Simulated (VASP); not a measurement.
A run of VASP 6.6.1:

The input INCAR:

```
PREC = Accurate
ENCUT = 520
EDIFF = 1E-7
ISMEAR = -1
SIGMA = 0.05
LREAL = False
LASPH = True
NELM = 120
ALGO = Normal
ISIF = 2
LWAVE = False
LCHARG = False
ISPIN = 2
MAGMOM = 5 4 0 0 0
LORBIT = 11
LMAXMIX = 6
GGA = PE
NBANDS = 36
```

The input KPOINTS:

```
Automatic mesh
0
Gamma
  7 7 7
```

The input POSCAR:

```
SmMnO3
1.0
    3.8950770000      0.0000000000      0.0000000000
    0.0000000000      3.8950770000      0.0000000000
    0.0000000000      0.0000000000      3.8950770000
Sm Mn O
1 1 3
Direct
    0.5000000000      0.5000000000      0.5000000000
    0.0000000000      0.0000000000      0.0000000000
    0.0000000000      0.0000000000      0.5000000000
    0.0000000000      0.5000000000      0.0000000000
    0.5000000000      0.0000000000      0.0000000000
```

Potentials or basis: VASP PAW PBE potentials, release 64 (Sm, Mn_pv, O).

Run with:

```console
$ cat potpaw_PBE.64/Sm/POTCAR potpaw_PBE.64/Mn_pv/POTCAR potpaw_PBE.64/O/POTCAR > POTCAR
$ mpirun -np 1 vasp_std > vasp.out
```

Hardware: 1 thread of Intel(R) Xeon(R) Platinum 8488C (Sapphire Rapids), with other jobs on the host.

Estimate the wall time of this run.

It took 4 min on 1 thread of Intel(R) Xeon(R) Platinum 8488C (Sapphire Rapids) (shared host), peak memory 0.25 GiB. Counts: scf iterations 32, k points 20.
